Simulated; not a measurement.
# Te2Mo (P2_1/m): a series of runs, part 2 of 2

The steps go on from the part before.

## Step 3: Single point, RPBE+D3(BJ), 24.29 Å³/atom (volume scaled by 0.96)

Contents of input.yaml:

```yaml
crystal:
  lattice:
    - [6.2444489722, 0.0, 0.0]
    - [0.0, 3.4221158743, 0.0]
    - [-0.9339986171, 0.0, 13.6407411037]
  atoms:
    - { symbol: Te, position: [0.9437, 0.75, 0.6045] }
    - { symbol: Te, position: [0.0563, 0.25, 0.3955] }
    - { symbol: Te, position: [0.903, 0.25, 0.8514] }
    - { symbol: Te, position: [0.097, 0.75, 0.1486] }
    - { symbol: Te, position: [0.4112, 0.75, 0.8955] }
    - { symbol: Te, position: [0.5888, 0.25, 0.1045] }
    - { symbol: Te, position: [0.4432, 0.25, 0.6484] }
    - { symbol: Te, position: [0.5568, 0.75, 0.3516] }
    - { symbol: Mo, position: [0.8167, 0.75, 0.9926] }
    - { symbol: Mo, position: [0.1833, 0.25, 0.0074] }
    - { symbol: Mo, position: [0.6819, 0.25, 0.4934] }
    - { symbol: Mo, position: [0.3181, 0.75, 0.5066] }
hamiltonian:
  xc: rpbe
  pseudopotentials: { kind: paw }
  dispersion: d3bj
kpoints:
  mp_grid: { grid: [4, 8, 2] }
scf:
  occupations: { method: fermi_dirac, width: 0.05 }
output:
  forces: true
  stress: true
  eigenvalues: true
  write_density: true
  write_potential: true
  elf: true
  volumetric_format: npy
```

Potentials or basis: built-in PAW.

Run with:

```console
> dft run input.yaml --threads 2 --pin off --max-ram 5120MiB --backend cpu --events-out ev --progress --plain --runs-dir out
```

Run time: 44 s. Hardware: 2 threads of Arm Neoverse V1, shared host; peak memory 1 GiB.

The run converged. Its results:

```
Free energy            : -75798.5388 eV
Pressure               : -14.5 GPa
Largest force          : 0.555 eV/Å
Band gap on the k mesh : none (metal or under the smearing width)
```

Caveat: pairwise dispersion overbinds metals, which lowers pressure and volume; the PAW data sets come from PBE, with cores solved anew for the run's functional, which leaves a small shift of forces and pressure.

## Step 4: Single point, RPBE+D3(BJ), 24.80 Å³/atom (volume scaled by 0.98)

input.yaml, as its differences from that of step 3:

```diff
@@ -2,5 +2,5 @@
   lattice:
-    - [6.2444489722, 0.0, 0.0]
-    - [0.0, 3.4221158743, 0.0]
-    - [-0.9339986171, 0.0, 13.6407411037]
+    - [6.2875154984, 0.0, 0.0]
+    - [0.0, 3.4457174193, 0.0]
+    - [-0.9404401904, 0.0, 13.7348181532]
   atoms:
@@ -30,5 +30 @@
   eigenvalues: true
-  write_density: true
-  write_potential: true
-  elf: true
-  volumetric_format: npy
```

Run with:

```console
> dft run input.yaml --threads 2 --pin off --max-ram 5120MiB --backend cpu --events-out ev --progress --plain --runs-dir out
```

It took 31 s on 2 threads of Arm Neoverse V1, shared host; peak memory 1.1 GiB.

The run converged. Its results:

| Quantity | Value |
| --- | --- |
| Free energy | -75797.9571 eV |
| Pressure | -16.1 GPa |
| Largest force | 0.742 eV/Å |
| Band gap on the k mesh | none (metal or under the smearing width) |

Caveat: pairwise dispersion overbinds metals, which lowers pressure and volume; the PAW data sets come from PBE, with cores solved anew for the run's functional, which leaves a small shift of forces and pressure.

## Step 5: Single point, RPBE+D3(BJ), 25.30 Å³/atom

input.yaml, as its differences from that of step 4:

```diff
@@ -2,5 +2,5 @@
   lattice:
-    - [6.2875154984, 0.0, 0.0]
-    - [0.0, 3.4457174193, 0.0]
-    - [-0.9404401904, 0.0, 13.7348181532]
+    - [6.33, 0.0, 0.0]
+    - [0.0, 3.469, 0.0]
+    - [-0.9467947088, 0.0, 13.8276237937]
   atoms:
```

Run with:

```console
> dft run input.yaml --threads 2 --pin off --max-ram 5120MiB --backend cpu --events-out ev --progress --plain --runs-dir out
```

Wall time 31 s (2 threads of Arm Neoverse V1, shared host); peak memory 1.1 GiB.

It converged, with:

```yaml
Free_energy: -75797.3187 eV
Pressure: -17.5 GPa
Largest_force: 0.919 eV/Å
Band_gap_on_the_k_mesh: none (metal or under the smearing width)
```

Caveat: pairwise dispersion overbinds metals, which lowers pressure and volume; the PAW data sets come from PBE, with cores solved anew for the run's functional, which leaves a small shift of forces and pressure.

## Step 6: Single point, RPBE+D3(BJ), 25.81 Å³/atom (volume scaled by 1.02)

input.yaml, as its differences from that of step 5:

```diff
@@ -2,5 +2,5 @@
   lattice:
-    - [6.33, 0.0, 0.0]
-    - [0.0, 3.469, 0.0]
-    - [-0.9467947088, 0.0, 13.8276237937]
+    - [6.3719217515, 0.0, 0.0]
+    - [0.0, 3.4919741795, 0.0]
+    - [-0.9530650552, 0.0, 13.91920013]
   atoms:
```

Potentials or basis: built-in PAW.

Run with:

```console
> dft run input.yaml --threads 2 --pin off --max-ram 5120MiB --backend cpu --events-out ev --progress --plain --runs-dir out
```

Run time: 32 s. Hardware: 2 threads of Arm Neoverse V1, shared host; peak memory 1.1 GiB.

The run converged. Its results:

- Free energy: -75796.6307 eV
- Pressure: -18.7 GPa
- Largest force: 1.085 eV/Å
- Band gap on the k mesh: none (metal or under the smearing width)

Caveat: pairwise dispersion overbinds metals, which lowers pressure and volume; the PAW data sets come from PBE, with cores solved anew for the run's functional, which leaves a small shift of forces and pressure; forces of over 1 eV/Å show positions far from the minimum, so gaps and moduli don't describe the material at rest.

## Step 7: Single point, RPBE+D3(BJ), 26.32 Å³/atom (volume scaled by 1.04)

input.yaml, as its differences from that of step 6:

```diff
@@ -2,5 +2,5 @@
   lattice:
-    - [6.3719217515, 0.0, 0.0]
-    - [0.0, 3.4919741795, 0.0]
-    - [-0.9530650552, 0.0, 13.91920013]
+    - [6.4132990262, 0.0, 0.0]
+    - [0.0, 3.5146499719, 0.0]
+    - [-0.9592539627, 0.0, 14.0095870791]
   atoms:
```

Run with:

```console
> dft run input.yaml --threads 2 --pin off --max-ram 5120MiB --backend cpu --events-out ev --progress --plain --runs-dir out
```

It took 32 s on 2 threads of Arm Neoverse V1, shared host; peak memory 1.1 GiB.

The run converged. Its results:

- Free energy: -75795.8998 eV
- Pressure: -19.8 GPa
- Largest force: 1.303 eV/Å
- Band gap on the k mesh: none (metal or under the smearing width)

Caveat: pairwise dispersion overbinds metals, which lowers pressure and volume; the PAW data sets come from PBE, with cores solved anew for the run's functional, which leaves a small shift of forces and pressure; forces of over 1 eV/Å show positions far from the minimum, so gaps and moduli don't describe the material at rest.

## Step 8: Single point, RPBE+D3(BJ), 26.82 Å³/atom (volume scaled by 1.06)

input.yaml, as its differences from that of step 7:

```diff
@@ -2,5 +2,5 @@
   lattice:
-    - [6.4132990262, 0.0, 0.0]
-    - [0.0, 3.5146499719, 0.0]
-    - [-0.9592539627, 0.0, 14.0095870791]
+    - [6.4541491659, 0.0, 0.0]
+    - [0.0, 3.537036881, 0.0]
+    - [-0.9653640253, 0.0, 14.0988225237]
   atoms:
```

Run with:

```console
> dft run input.yaml --threads 2 --pin off --max-ram 5120MiB --backend cpu --events-out ev --progress --plain --runs-dir out
```

Wall time 34 s (2 threads of Arm Neoverse V1, shared host); peak memory 1.1 GiB.

It converged, with:

| Item | Value |
| --- | --- |
| Free energy | -75795.1315 eV |
| Pressure | -20.7 GPa |
| Largest force | 1.573 eV/Å |
| Band gap on the k mesh | none (metal or under the smearing width) |

Caveat: the PAW data sets come from PBE, with cores solved anew for the run's functional, which leaves a small shift of forces and pressure; forces of over 1 eV/Å show positions far from the minimum, so gaps and moduli don't describe the material at rest.

## Step 9: Equation of state, RPBE+D3(BJ)

Potentials or basis: built-in PAW.

This step only gathers the single runs of the series.

What came out:

```yaml
Equilibrium_volume: "21.41 Å³/atom (rough: see the caveat)"
Bulk_modulus_at_fixed_shape_and_positions: 154 GPa (rough)
```

Energy against volume, from the lowest point:
```
volume (Å³/atom)  energy (meV/atom)
          23.785               0.00
          24.291              43.07
          24.797              91.55
          25.303             144.75
          25.809             202.08
          26.315             262.99
          26.821             327.02
```

Caveat: the potentials were made for another functional, which shifts forces and pressure; the minimum lies near or beyond the end of the volumes run; the cell was scaled at fixed shape and fractional positions, which overstates the stiffness of a crystal with free parameters, most of all of layers and chains.
